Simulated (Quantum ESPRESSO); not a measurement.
# LaC2 (I4/mmm) in Quantum ESPRESSO: reference runs

Aim: a first look at LaC2 with PBEsol, on the cell as given and on a disturbed one.

All numbers are computed with Quantum ESPRESSO 7.5; they aren't measurements. Logs are shortened: lines on timing, memory, paths and dates and some standing lists are left out, and cuts for length are marked.

## Step 1: The crystal as given

Symmetry: I4/mmm, No. 139, tetragonal system. Conventional cell: a = 3.934 Å, b = 3.934 Å, c = 6.572 Å, α = 90.00°, β = 90.00°, γ = 90.00°. La (site symmetry 4/mmm) has 10 C at 2.65 to 2.85 Å as nearest neighbours. Around C (site symmetry 4mm) lie 1 C at 1.27 Å.

## Step 2: Single point, PBEsol

The input, pw.in:

```
&CONTROL
  calculation = 'scf'
  prefix = 'pwscf'
  outdir = './tmp'
  pseudo_dir = './pseudo'
  tprnfor = .true.
  tstress = .true.
  disk_io = 'low'
/
&SYSTEM
  ibrav = 0
  celldm(1) = 8
  nat = 3
  ntyp = 2
  ecutwfc = 45
  ecutrho = 360
  nbnd = 16
  occupations = 'smearing'
  smearing = 'fd'
  degauss = 0.00367493
/
&ELECTRONS
  conv_thr = 6d-10
  electron_maxstep = 120
  mixing_beta = 0.5
/
ATOMIC_SPECIES
La   138.9055 la_pbesol_v1.uspp.F.UPF
C     12.0110 c_pbesol_v1.2.uspp.F.UPF
CELL_PARAMETERS alat
 -0.4646364108924   0.4646364108924   0.7762050056900
  0.4646364108924  -0.4646364108924   0.7762050056900
  0.4646364108924   0.4646364108924  -0.7762050056900
ATOMIC_POSITIONS crystal
La     0.0000000000    0.0000000000    0.0000000000
C      0.5970000000    0.5970000000    0.0000000000
C      0.4030000000    0.4030000000    0.0000000000
K_POINTS automatic
10 10 10 0 0 0
```

The input, pp_density.in:

```
&INPUTPP
  prefix = 'pwscf'
  outdir = './tmp'
  filplot = 'density.dat'
  plot_num = 0
/
&PLOT
  nfile = 1
  filepp(1) = 'density.dat'
  iflag = 3
  output_format = 6
  fileout = 'density.cube'
/
```

The input, pp_potential.in:

```
&INPUTPP
  prefix = 'pwscf'
  outdir = './tmp'
  filplot = 'potential.dat'
  plot_num = 11
/
&PLOT
  nfile = 1
  filepp(1) = 'potential.dat'
  iflag = 3
  output_format = 6
  fileout = 'potential.cube'
/
```

Potentials or basis: GBRV 1.5 PBEsol.

On the command line:

```sh
> OMP_NUM_THREADS=1 mpirun -n 2 pw.x -nk 2 -in pw.in > pw.out
> OMP_NUM_THREADS=1 mpirun -n 1 pp.x -in pp_density.in > pp_density.out
> OMP_NUM_THREADS=1 mpirun -n 1 pp.x -in pp_potential.in > pp_potential.out
```

pw.out:

```text
This program is part of the open-source Quantum ESPRESSO suite
     for quantum simulation of materials; please cite
         "P. Giannozzi et al., J. Phys.:Condens. Matter 21 395502 (2009);
         "P. Giannozzi et al., J. Phys.:Condens. Matter 29 465901 (2017);
         "P. Giannozzi et al., J. Chem. Phys. 152 154105 (2020);
     in publications or presentations arising from this work. More details at

     Message from routine setup:
     using ibrav=0 with symmetry is DISCOURAGED, use correct ibrav instead

     K-points division:     npool     =       2
     Subspace diagonalization in iterative solution of the eigenvalue problem:
     a serial algorithm will be used

     G-vector sticks info
     --------------------
     sticks:   dense  smooth     PW     G-vecs:    dense   smooth      PW
     Sum        1879     945    335                39661    14027    2991

     Using Slab Decomposition

     bravais-lattice index     =            0
     lattice parameter (alat)  =       8.0000  a.u.
     unit-cell volume          =     343.1886 (a.u.)^3
     number of atoms/cell      =            3
     number of atomic types    =            2
     number of electrons       =        19.00
     number of Kohn-Sham states=           16
     kinetic-energy cutoff     =      45.0000  Ry
     charge density cutoff     =     360.0000  Ry
     scf convergence threshold =      6.0E-10
     mixing beta               =       0.5000
     number of iterations used =            8  plain     mixing
     Exchange-correlation= SLA  PW   PSX  PSC
                           (   1   4  10   8   0   0   0)

     celldm(1)=   8.000000  celldm(2)=   0.000000  celldm(3)=   0.000000
     celldm(4)=   0.000000  celldm(5)=   0.000000  celldm(6)=   0.000000

     crystal axes: (cart. coord. in units of alat)
               a(1) = (  -0.464636   0.464636   0.776205 )
               a(2) = (   0.464636  -0.464636   0.776205 )
               a(3) = (   0.464636   0.464636  -0.776205 )

     reciprocal axes: (cart. coord. in units 2 pi/alat)
               b(1) = (  0.000000  1.076110  0.644160 )
               b(2) = (  1.076110  0.000000  0.644160 )
               b(3) = (  1.076110  1.076110  0.000000 )

     PseudoPot. # 1 for La read from file:
     la_pbesol_v1.uspp.F.UPF
     Pseudo is Ultrasoft + core correction, Zval = 11.0
     Generated by new atomic code, or converted to UPF format
     Using radial grid of  995 points,  8 beta functions with:
                l(1) =   0
                l(2) =   0
                l(3) =   1
                l(4) =   1
                l(5) =   2
                l(6) =   2
                l(7) =   3
                l(8) =   3
     Q(r) pseudized with  8 coefficients,  rinner =    1.700   1.700   1.700
                                                       1.700   1.700   1.700
                                                       1.700

     PseudoPot. # 2 for C  read from file:
     c_pbesol_v1.2.uspp.F.UPF
     Pseudo is Ultrasoft + core correction, Zval =  4.0
     Generated by new atomic code, or converted to UPF format
     Using radial grid of  721 points,  4 beta functions with:
                l(1) =   0
                l(2) =   0
                l(3) =   1
                l(4) =   1
     Q(r) pseudized with  8 coefficients,  rinner =    1.100   1.100   1.100

     atomic species   valence    mass     pseudopotential
     La               11.00   138.90550     La( 1.00)
     C                 4.00    12.01100     C ( 1.00)

     16 Sym. Ops., with inversion, found

   Cartesian axes

     site n.     atom                  positions (alat units)
         1        La     tau(   1) = (   0.0000000   0.0000000   0.0000000  )
         2        C      tau(   2) = (   0.0000000   0.0000000   0.9267888  )
         3        C      tau(   3) = (  -0.0000000  -0.0000000   0.6256212  )

     number of k points=   102  Fermi-Dirac smearing, width (Ry)=  0.0037

     Number of k-points >= 100: set verbosity='high' to print them.

     Dense  grid:    39661 G-vectors     FFT dimensions: (  50,  50,  50)

     Smooth grid:    14027 G-vectors     FFT dimensions: (  36,  36,  36)

     Check: negative core charge=   -0.000001

     Initial potential from superposition of free atoms

     starting charge      18.9705, renormalised to      19.0000

     negative rho (up, down):  7.593E-02 0.000E+00
     Starting wfcs are   28 randomized atomic wfcs

     Self-consistent Calculation

     iteration #  1     ecut=    45.00 Ry     beta= 0.50
     Davidson diagonalization with overlap
     ethr =  1.00E-02,  avg # of iterations =  2.0

     negative rho (up, down):  7.250E-02 0.000E+00

     total energy              =    -124.99438263 Ry
     estimated scf accuracy    <       0.59475974 Ry

     iteration #  2     ecut=    45.00 Ry     beta= 0.50
     Davidson diagonalization with overlap
     ethr =  3.13E-03,  avg # of iterations =  3.4

     negative rho (up, down):  6.285E-02 0.000E+00

     total energy              =    -125.15583580 Ry
     estimated scf accuracy    <       0.05725167 Ry

     iteration #  3     ecut=    45.00 Ry     beta= 0.50
     Davidson diagonalization with overlap
     ethr =  3.01E-04,  avg # of iterations =  3.0

     negative rho (up, down):  5.755E-02 0.000E+00

     total energy              =    -125.16228710 Ry
     estimated scf accuracy    <       0.00573742 Ry

     iteration #  4     ecut=    45.00 Ry     beta= 0.50
     Davidson diagonalization with overlap
     ethr =  3.02E-05,  avg # of iterations =  5.0

     negative rho (up, down):  5.788E-02 0.000E+00

     total energy              =    -125.16314175 Ry
     estimated scf accuracy    <       0.00207896 Ry

     iteration #  5     ecut=    45.00 Ry     beta= 0.50
     Davidson diagonalization with overlap
     ethr =  1.09E-05,  avg # of iterations =  5.3

     negative rho (up, down):  5.731E-02 0.000E+00

     total energy              =    -125.16377411 Ry
     estimated scf accuracy    <       0.00042099 Ry

     iteration #  6     ecut=    45.00 Ry     beta= 0.50
     Davidson diagonalization with overlap
     c_bands:  1 eigenvalues not converged
     ethr =  2.22E-06,  avg # of iterations =  5.4

     negative rho (up, down):  5.720E-02 0.000E+00

     total energy              =    -125.16386686 Ry
     estimated scf accuracy    <       0.00000098 Ry

     iteration #  7     ecut=    45.00 Ry     beta= 0.50
     Davidson diagonalization with overlap
     ethr =  5.16E-09,  avg # of iterations =  5.5

     negative rho (up, down):  5.723E-02 0.000E+00

     total energy              =    -125.16386833 Ry
     estimated scf accuracy    <       0.00000406 Ry

     iteration #  8     ecut=    45.00 Ry     beta= 0.50
     Davidson diagonalization with overlap
     ethr =  5.16E-09,  avg # of iterations =  4.3

     negative rho (up, down):  5.722E-02 0.000E+00

     total energy              =    -125.16386952 Ry
     estimated scf accuracy    <       0.00000030 Ry

     iteration #  9     ecut=    45.00 Ry     beta= 0.50
     Davidson diagonalization with overlap
     ethr =  1.57E-09,  avg # of iterations =  1.9

     negative rho (up, down):  5.722E-02 0.000E+00

     total energy              =    -125.16386951 Ry
     estimated scf accuracy    <       0.00000007 Ry

     iteration # 10     ecut=    45.00 Ry     beta= 0.50
     Davidson diagonalization with overlap
     ethr =  3.54E-10,  avg # of iterations =  3.9

     negative rho (up, down):  5.722E-02 0.000E+00

     total energy              =    -125.16386953 Ry
     estimated scf accuracy    <          1.4E-09 Ry

     iteration # 11     ecut=    45.00 Ry     beta= 0.50
     Davidson diagonalization with overlap
     ethr =  7.34E-12,  avg # of iterations =  3.9

     negative rho (up, down):  5.722E-02 0.000E+00

     total energy              =    -125.16386953 Ry
     estimated scf accuracy    <          6.3E-10 Ry

     iteration # 12     ecut=    45.00 Ry     beta= 0.50
     Davidson diagonalization with overlap
     ethr =  3.31E-12,  avg # of iterations =  3.1

     negative rho (up, down):  5.722E-02 0.000E+00

     End of self-consistent calculation

     Number of k-points >= 100: set verbosity='high' to print the bands.

     the Fermi energy is    10.5094 ev

!    total energy              =    -125.16386953 Ry
     estimated scf accuracy    <          1.0E-11 Ry
     smearing contrib. (-TS)   =      -0.00071790 Ry
     internal energy E=F+TS    =    -125.16315163 Ry

     The total energy is F=E-TS. E is the sum of the following terms:
     one-electron contribution =      -1.95276409 Ry
     hartree contribution      =      10.76170102 Ry
     xc contribution           =     -55.93488298 Ry
     ewald contribution        =     -78.03720559 Ry

     convergence has been achieved in  12 iterations

     negative rho (up, down):  5.722E-02 0.000E+00

     Forces acting on atoms (cartesian axes, Ry/au):

     atom    1 type  1   force =     0.00000000    0.00000000    0.00000000
     atom    2 type  2   force =    -0.00000000   -0.00000000    0.05929059
     atom    3 type  2   force =     0.00000000   -0.00000000   -0.05929059

     Total force =     0.083850     Total SCF correction =     0.000003

     Computing stress (Cartesian axis) and pressure

     negative rho (up, down):  5.722E-02 0.000E+00
          total   stress  (Ry/bohr**3)                   (kbar)     P=       -8.42
  -0.00017870   0.00000000   0.00000000          -26.29        0.00        0.00
   0.00000000  -0.00017870   0.00000000            0.00      -26.29        0.00
   0.00000000   0.00000000   0.00018570            0.00        0.00       27.32

=------------------------------------------------------------------------------=
   JOB DONE.
=------------------------------------------------------------------------------=
```

Run time: 42 s. Hardware: 2 MPI ranks of Arm Neoverse V2, shared host; peak memory 0.54 GiB.

What came out:

* Free energy: -1702.9412 eV
* Pressure: -0.8 GPa
* Largest force: 1.524 eV/Å
* Band gap on the k mesh: none (metal or under the smearing width)

Forces in eV/Å, atoms in the order of the input:
```
La   0.000  0.000  0.000
C    0.000  0.000  1.524
C    0.000  0.000 -1.524
```

Levels at points of the mesh, in eV from the Fermi level:
```
              k point  band 7  band 8  band 9  band 10  band 11  band 12  band 13  band 14
   (0.00, 0.00, 0.00)   -4.83   -3.30   -3.30    -0.07    -0.07     0.49     2.04     2.57
  (0.00, 0.00, -0.50)   -3.65   -3.48   -3.19    -2.24     2.29     2.38     2.44     2.58
  (0.00, -0.50, 0.00)   -5.01   -4.66   -2.27     1.14     1.64     2.19     2.62     2.65
(-0.50, -0.50, -0.50)   -3.47   -3.47   -2.70    -0.77     2.45     2.49     2.51     2.51
```

Caveat: forces of over 1 eV/Å show positions far from the minimum, so gaps and moduli don't describe the material at rest. Spin-orbit coupling is left out, which matters for the levels of La.

## Step 3: Single point, PBEsol (atoms moved at random, drawn with an rms of 0.05 Å)

The input, pw.in:

```
&CONTROL
  calculation = 'scf'
  prefix = 'pwscf'
  outdir = './tmp'
  pseudo_dir = './pseudo'
  tprnfor = .true.
  tstress = .true.
  disk_io = 'nowf'
/
&SYSTEM
  ibrav = 0
  nat = 3
  ntyp = 2
  ecutwfc = 45
  ecutrho = 360
  nbnd = 16
  occupations = 'smearing'
  smearing = 'fd'
  degauss = 0.00367493
/
&ELECTRONS
  conv_thr = 6d-10
  electron_maxstep = 120
  mixing_beta = 0.5
/
ATOMIC_SPECIES
La   138.9055 la_pbesol_v1.uspp.F.UPF
C     12.0110 c_pbesol_v1.2.uspp.F.UPF
CELL_PARAMETERS angstrom
  -1.9670000000    1.9670000000    3.2860000000
   1.9670000000   -1.9670000000    3.2860000000
   1.9670000000    1.9670000000   -3.2860000000
ATOMIC_POSITIONS crystal
La    -0.0113930000   -0.0006350000   -0.0093760000
C      0.5854430000    0.5994060000   -0.0043670000
C      0.3997610000    0.3937780000   -0.0040170000
K_POINTS automatic
10 10 10 0 0 0
```

Potentials or basis: GBRV 1.5 PBEsol.

On the command line:

```sh
> OMP_NUM_THREADS=1 mpirun -n 2 pw.x -nk 2 -in pw.in > pw.out
```

pw.out:

```text
This program is part of the open-source Quantum ESPRESSO suite
     for quantum simulation of materials; please cite
[... 10 lines left out ...]
     --------------------
     sticks:   dense  smooth     PW     G-vecs:    dense   smooth      PW
     Sum        1879     945    335                39661    14027    2991

     Using Slab Decomposition

     bravais-lattice index     =            0
     lattice parameter (alat)  =       8.1359  a.u.
     unit-cell volume          =     343.1886 (a.u.)^3
     number of atoms/cell      =            3
     number of atomic types    =            2
     number of electrons       =        19.00
     number of Kohn-Sham states=           16
     kinetic-energy cutoff     =      45.0000  Ry
     charge density cutoff     =     360.0000  Ry
     scf convergence threshold =      6.0E-10
     mixing beta               =       0.5000
     number of iterations used =            8  plain     mixing
     Exchange-correlation= SLA  PW   PSX  PSC
                           (   1   4  10   8   0   0   0)

     celldm(1)=   8.135918  celldm(2)=   0.000000  celldm(3)=   0.000000
[... 179 lines left out ...]

     End of self-consistent calculation

     Number of k-points >= 100: set verbosity='high' to print the bands.

     the Fermi energy is    10.4874 ev

!    total energy              =    -125.16443097 Ry
     estimated scf accuracy    <          9.3E-11 Ry
     smearing contrib. (-TS)   =      -0.00072433 Ry
     internal energy E=F+TS    =    -125.16370664 Ry

     The total energy is F=E-TS. E is the sum of the following terms:
     one-electron contribution =      -1.79475289 Ry
     hartree contribution      =      10.68746369 Ry
     xc contribution           =     -55.92110136 Ry
     ewald contribution        =     -78.13531608 Ry

     convergence has been achieved in  11 iterations

     negative rho (up, down):  5.727E-02 0.000E+00

     Forces acting on atoms (cartesian axes, Ry/au):

     atom    1 type  1   force =    -0.00071019    0.00526230   -0.00389286
     atom    2 type  2   force =    -0.00307684    0.00091926    0.02680118
     atom    3 type  2   force =     0.00378704   -0.00618155   -0.02290832

     Total force =     0.036733     Total SCF correction =     0.000006

     Computing stress (Cartesian axis) and pressure

     negative rho (up, down):  5.727E-02 0.000E+00
          total   stress  (Ry/bohr**3)                   (kbar)     P=      -18.42
  -0.00017344  -0.00000278   0.00001694          -25.51       -0.41        2.49
  -0.00000278  -0.00017489  -0.00001692           -0.41      -25.73       -2.49
   0.00001694  -0.00001692  -0.00002739            2.49       -2.49       -4.03

=------------------------------------------------------------------------------=
   JOB DONE.
=------------------------------------------------------------------------------=
```

It took 2.6 min on 2 MPI ranks of Arm Neoverse V2, shared host; peak memory 0.7 GiB.

Results:

```yaml
Free_energy: -1702.9488 eV
Pressure: -1.8 GPa
Largest_force: 0.694 eV/Å
Band_gap_on_the_k_mesh: none (metal or under the smearing width)
```

Forces in eV/Å, atoms in the order of the input:
```
La  -0.018  0.135 -0.100
C   -0.079  0.024  0.689
C    0.097 -0.159 -0.589
```

Levels at points of the mesh, in eV from the Fermi level:
```
              k point  band 5  band 6  band 7  band 8  band 9  band 10  band 11  band 12  band 13  band 14
   (0.00, 0.00, 0.00)  -14.77   -4.87   -4.80   -3.22   -3.22    -0.10    -0.09     0.53     2.07     2.60
  (0.00, 0.00, -0.50)  -14.73   -5.00   -3.58   -3.47   -3.11    -2.22     2.32     2.42     2.47     2.61
  (0.00, -0.50, 0.00)  -13.36   -6.62   -4.93   -4.60   -2.18     1.09     1.65     2.23     2.66     2.68
(-0.50, -0.50, -0.50)  -14.68   -5.38   -3.40   -3.40   -2.66    -0.75     2.48     2.52     2.54     2.54
  (-0.50, 0.50, 0.00)  -14.73   -5.01   -3.58   -3.44   -3.11    -2.24     2.32     2.42     2.47     2.61
  (-0.50, 0.00, 0.50)  -13.36   -6.52   -4.98   -4.57   -2.28     1.18     1.63     2.22     2.66     2.68
  (0.00, 0.50, -0.50)  -13.36   -6.62   -4.93   -4.60   -2.18     1.09     1.65     2.23     2.66     2.68
   (0.50, 0.00, 0.00)  -13.36   -6.52   -4.98   -4.58   -2.28     1.18     1.62     2.22     2.66     2.68
```
